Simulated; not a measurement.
MgSe under changes of volume

One of the cells (26.170 Å³/atom); the others are scaled copies at fixed shape and fractional positions:

```xyz
2
Lattice="0.0000 2.9689 2.9689 2.9689 0.0000 2.9689 2.9689 2.9689 0.0000" Properties=species:S:1:pos:R:3 pbc="T T T"
Se    4.4534    4.4534    4.4534
Mg    0.0000    0.0000    0.0000
```

The cell comes from a database or a generator and needn't be the stable form of this composition.

```yaml
Program: an electronic-structure code
Functional: PBEsol
Potentials_or_basis: built-in PAW
Cutoff: "420 eV (not typed: the program's choice for these potentials)"
k_mesh: 8 × 8 × 8
Occupations: fermi-dirac, width 0.05 eV
Spin: no spin polarisation
```

| volume (Å³/atom) | energy over the lowest point (meV/atom) | pressure (GPa) | gap on the mesh (eV) |
| --- | --- | --- | --- |
| 24.600 | ? | ? | ? |
| 25.123 | 6.52 | 2.1 | 2.69 |
| 25.646 | 1.54 | 1.0 | 2.60 |
| 26.170 | 0.00 | 0.0 | 2.52 |
| 26.693 | 1.56 | -0.9 | 2.44 |
| 27.216 | 5.93 | -1.7 | 2.36 |
| 27.740 | 12.83 | -2.5 | 2.28 |

What does the run at 24.600 Å³/atom give?

Energy over the lowest point 15.31 meV/atom; pressure 3.3 GPa; gap on the mesh 2.78 eV.

Worked out: A Birch-Murnaghan fit of order 3 (a polynomial in V^(-2/3)) to the other rows has its minimum at 26.16 Å³/atom with B0 = V·E''(V) = 48 GPa and B' = 4.2. It gives 15.32 meV/atom at 24.600 Å³/atom, against the run's 15.31, and -dE/dV = 3.3 GPa, against 3.3. A straight line through the other rows of the gap, of slope -4.11 eV per unit of ln V (its deformation potential), extrapolates to 2.77 eV, against the run's 2.78.

Energies are extrapolated to zero smearing.

Caveats: the PAW data sets come from PBE, with cores solved anew for the run's functional, which leaves a small shift of forces and pressure.

Spin-orbit coupling on Se is left out.

Time and hardware: 7 timed runs behind this (PBEsol single point; inputs of 2 atoms) needed 1.2 to 1.6 s of wall time each (median 1.3 s), on 2 threads of Intel Xeon at 2.7 GHz. Launch command: `dft run input.yaml --threads 2 --pin off --max-ram 5632MiB --backend cpu --events-out ev --progress --plain --runs-dir out`. The hosts were shared, and the program was a development build.
